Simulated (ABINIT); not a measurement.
A run of ABINIT 10.8.3 (patched build) is set up as follows.

The input run.py:

```python
import json, os
import numpy as np
from ase.units import GPa
from ase.calculators.abinit import Abinit, AbinitProfile
from ase import Atoms

atoms = Atoms(['Nb', 'Te'],
              cell=[[3.70297439, 0.0, 0.0], [-1.85148719, 3.20686989, 0.0], [0.0, 0.0, 3.694211]],
              scaled_positions=[[0.0642918, 0.06835427, 0.5121499], [0.60237487, 0.26497906, 0.9878501]],
              pbc=True)

profile = AbinitProfile(command='abinit', pp_paths=[os.path.abspath('pseudos')])
params = dict(
    pps='pawxml', xc='PBE',
    chksymtnons=0,
    tolsym=1e-06,
    ecut=435.3822,
    pawecutdg=870.7644,
    pawxcdev=0,
    kptopt=1,
    ngkpt=[8, 8, 7],
    nshiftk=1,
    shiftk=[0.0, 0.0, 0.0],
    ixc=11,
    nband=14,
    occopt=3,
    tsmear=0.05,
    nstep=100,
    tolvrs=1e-09,
    prtwf=0,
    prtden=0,
)

atoms.calc = Abinit(profile=profile, directory='run', **params)
energy = atoms.get_potential_energy()
forces = atoms.get_forces()
stress = atoms.get_stress()
print(f'energy {energy:.6f} eV')
print('forces (eV/A)')
print(np.round(forces, 5))
print('stress (GPa, Voigt, tension positive)', np.round(stress / GPa, 4))
json.dump(dict(energy=energy, forces=forces.tolist(), stress=stress.tolist(), cell=atoms.cell.tolist(), frac=atoms.get_scaled_positions(wrap=False).tolist()), open('results.json', 'w'))
```

Potentials or basis: JTH PAW PBE v2.0.

Launch:

```console
$ python run.py
```

Problem. Estimate the largest force.

Solution. 4.480 eV/Å.

Problem. Estimate the pressure.

Solution. 11.0 GPa.

Problem. Estimate the band gap on the k mesh.

Solution. None (metal or under the smearing width).

Forces in eV/Å, atoms in the order of the input:
```
Nb  -3.147 -2.873 -1.384
Te   3.147  2.873  1.384
```

Caveat: forces of over 1 eV/Å show positions far from the minimum, so gaps and moduli don't describe the material at rest. Spin-orbit coupling is left out, which matters for the levels of Te.

Run time: the PBE single point behind this (2 atoms in its input) took 81 s of wall time on one thread of Arm Neoverse V1. The host was shared with other jobs.
